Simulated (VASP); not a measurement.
This VASP 6.6.1 run on CoO needs a look.

INCAR

```
ALGO     = Normal         # electronic algorithm
EDIFF    = 1E-6           # SCF threshold, eV
EDIFFG   = -0.02          # ionic threshold
ENCUT    = 250            # plane-wave cutoff, eV
GGA      = PE             # functional
IBRION   = 2              # ionic algorithm
ISIF     = 3              # what is computed and relaxed
ISMEAR   = -1             # smearing method
ISPIN    = 2              # spin polarisation
LASPH    = T              # aspherical terms in the spheres
LCHARG   = F              # write CHGCAR
LMAXMIX  = 4              # l up to which the mixer works
LORBIT   = 11             # projections on sites
LREAL    = F              # projectors in reciprocal space
LWAVE    = F              # write WAVECAR
MAGMOM   = 2 0            # initial moments
NELM     = 94             # most SCF steps
NSW      = 30             # ionic steps
PREC     = Low            # precision mode
PSTRESS  = 0            
SIGMA    = 0.05           # smearing width, eV
```

KPOINTS

```
k-points
0
Gamma
  9 9 9
```

File POSCAR:

```
CoO
1.0
   -1.5080004400      1.5080004400      2.1072503600
    1.5080004400     -1.5080004400      2.1072503600
    1.5080004400      1.5080004400     -2.1072503600
Co O
1 1
Direct
    0.0000000000      0.0000000000      0.0000000000
    0.5000000000      0.5000000000      0.0000000000
```

Potentials or basis: VASP PAW PBE potentials, release 64 (Co, O).

Launch:

```console
$ cat potpaw_PBE.64/Co/POTCAR potpaw_PBE.64/O/POTCAR > POTCAR
$ mpirun -np 1 vasp_std > vasp.out
```

OUTCAR:

```text
EDIFF = 1E-6
   EDIFFG = -0.02
   ENCUT = 250
   GGA = PE
   IBRION = 2
   ISIF = 3
   ISMEAR = -1
   ISPIN = 2
   LASPH = T
   LORBIT = 11
   LREAL = F
   NELM = 94
   NSW = 30
   PREC = Low
   PSTRESS = 0

 ion  position               nearest neighbor table
   1  0.000  0.000  0.000-   2 2.11   2 2.11   2 2.13   2 2.13   2 2.13   2 2.13
   2  0.500  0.500  0.000-   1 2.11   1 2.11   1 2.13   1 2.13   1 2.13   1 2.13

  LATTYP: Found a body centered tetragonal cell.
 ALAT       =     3.0160008800
 C/A-ratio  =     1.3973804676

  Lattice vectors:

 A1 = (  -1.5080004400,   1.5080004400,   2.1072503600)
 A2 = (   1.5080004400,  -1.5080004400,   2.1072503600)
 A3 = (   1.5080004400,   1.5080004400,  -2.1072503600)

Analysis of symmetry for initial positions (statically):
[... 393 lines left out ...]

 Free energy of the ion-electron system (eV)
  ---------------------------------------------------
[... 1 line left out ...]
  ext. energy  EPLUGINS =         0.00000000
  ---------------------------------------------------
  free energy    TOTEN  =       -14.65357942 eV

  energy without entropy =      -14.63812781  energy(sigma->0) =      -14.64585362

 E-fermi :  12.2593     XC(G=0): -14.0523

 val. band max:       12.1721996198   @ k =  -0.3333   0.3333   0.2222
 cond. band min:      12.2669927097   @ k =   0.4444   0.2222   0.1111
[... 1 line left out ...]
 Fermi energy:        12.2593237407

 spin component 1

[... 360 lines left out ...]
 [... further k-points ...]
[... 32 lines left out ...]
  FREE ENERGIE OF THE ION-ELECTRON SYSTEM (eV)
  ---------------------------------------------------
  free  energy   TOTEN  =       -14.6535794180 eV

  energy  without entropy=      -14.6381278148  energy(sigma->0) =      -14.64585362

 reached required accuracy - stopping structural energy minimisation

 total charge

# of ion       s       p       d       tot
------------------------------------------
    1        0.371   0.555   7.564   8.490
    2        1.661   3.603   0.000   5.263
--------------------------------------------------
tot          2.032   4.158   7.564  13.753

 magnetization (x)

# of ion       s       p       d       tot
------------------------------------------
    1       -0.000  -0.000  -0.004  -0.004
    2       -0.000  -0.000   0.000  -0.000
--------------------------------------------------
tot         -0.000  -0.000  -0.004  -0.005
```

On the terminal:

```text
POSCAR found type information on POSCAR CoO
[... 45 lines left out ...]
 search vector abs. value=  0.803E-06
 reached required accuracy - stopping structural energy minimisation
```

Task: What happened, and what is wrong with the input?

Result: Self-consistency was reached. The input holds a flaw that was put in on purpose: cell relaxed at a low cutoff (ENCUT = 250; PREC = Low). The program doesn't stop on it, so the numbers can't be trusted though the run ends normally.

Of two timed runs behind this (PBE cell relaxation; inputs of 2 atoms), the shorter took 73 s of wall time and the longer 1.7 min, on one MPI rank of AMD EPYC 7R13 (Zen 3). The hosts were shared, so the times are rough.
